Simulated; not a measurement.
**Li₂H₆PtO₆: which input changes reach the field gradients?**

Cell: a computed structure from the Materials Project (it need not be an observed phase).

Space group P-3 (No. 147); a = 5.5047, c = 4.8248 Å, γ = 120.00°.

| site | Wyckoff | site symmetry | x | y | z |
| --- | --- | --- | --- | --- | --- |
| Li | 2d | 3.. | 0.3333 | 0.6667 | 0.9440 |
| H | 6g | 1 | 0.6538 | 0.7757 | 0.3852 |
| Pt | 1a | -3.. | 0.0000 | 0.0000 | 0.0000 |
| O | 6g | 1 | 0.6879 | 0.6872 | 0.2258 |

One atom of each set is listed.

Reference run. Method: Kohn–Sham DFT, PBE, plane waves and PAW, scalar-relativistic, 420 eV cutoff, Γ-centred 5×5×5 k-points, Fermi–Dirac smearing 0.02 eV.

It gives V_zz (10²¹ V/m²) O -13.32 (η 0.72), H 3.91 (η 0.08), Pt 1.27 (η 0.00), among others. Each of these runs changes the input as listed (caps on SCF iterations aside):

A. scf.mixing_beta: not typed → 0.3
B. basis.ecutwfc: not typed → 450 eV; hamiltonian.hubbard: not typed → {sites: [{species: Pt, l: d, u_eff: 8.0}], double_counting: fll}

Question: Which of these changes matter for the gradients?

Answer: 

```tsv
run	O V_zz (η)	H V_zz (η)	Pt V_zz (η)	largest change of a gradient tensor, all atoms	note
A	–	–	–	–	refused: unknown field `mixing_beta`
B	-13.44 (0.71)	3.89 (0.08)	1.18 (0.00)	0.15	converged
```

Run B moves a gradient tensor by up to 0.15, on O (V_zz from -13.32 to -13.44); against its own size the tensor moves most on Pt among sites above 0.3 (by 0.09, V_zz from 1.27 to 1.18). Run A holds a keyword of another program.

Run B changes basis.ecutwfc, hamiltonian.hubbard together, so the table can't tell their shares apart.

On the reference run: Spin–orbit coupling is left out, which by the program's warning shifts gradients at and beside heavy atoms such as Pt by some per cent, and by up to a factor of two.
